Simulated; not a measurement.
**One structure, 3 elements: ZnO, CdO, HgO**

Plane-wave DFT with scalar-relativistic PAW potentials, cutoff 420 eV, Γ-centred meshes chosen by cell and gap, Gaussian smearing with energies taken to zero width. Every cell was relaxed (cell and atoms) in a run of its own, within the symmetry of its start. Functional: PBE.

All members share space group F-43m and the same sites; only the element on one set of sites changes (Zn, Cd, Hg). Members needn't be the stable form of their composition. Energies over the elements, where given, are against the elements' standard states in the same functional (H₂, N₂, O₂ and halogens uncorrected, Hg as a solid). The first member:

Space group F-43m (No. 216). a = 4.618 Å, b = 4.618 Å, c = 4.618 Å, α = 90.00°, β = 90.00°, γ = 90.00°
```tsv
atom	site	symmetry	x	y	z
Zn	4a	-43m	0.0000	0.0000	0.0000
O	4c	-43m	0.2500	0.2500	0.2500
```

Q: How do size, gap and binding change down the group?

A:
```csv
compound,V (Å³/atom),a (Å),gap on mesh (eV),energy over elements (eV/atom)
ZnO,12.31,4.618,0.64,-1.417
CdO,16.92,5.134,0.00,-0.996
HgO,18.54,5.293,0.00,-0.172
```

Over the series the volume grows at each step down the group; a gap opens only for Zn (gaps under about 0.1 eV aren't resolved; a zero can be real, or an error of the semilocal functional, which closes small gaps); binding against the elements weakens.

Spin-orbit coupling is left out, which matters for the bands of heavy elements.

Cost: 7 timed runs behind this took 4.3 s to 2.1 min of wall time each (median 12 s), on 1 to 4 threads of Arm Neoverse V1 or Intel Xeon at 2.5 GHz (Skylake/Cascade Lake), where recorded. Launch command of the longest: `dft run input.yaml --threads 1 --pin off --max-ram 2560MiB --backend cpu --events-out ev --progress --plain --runs-dir out`. Some hosts were shared, so the times are rough. The program was a development build.
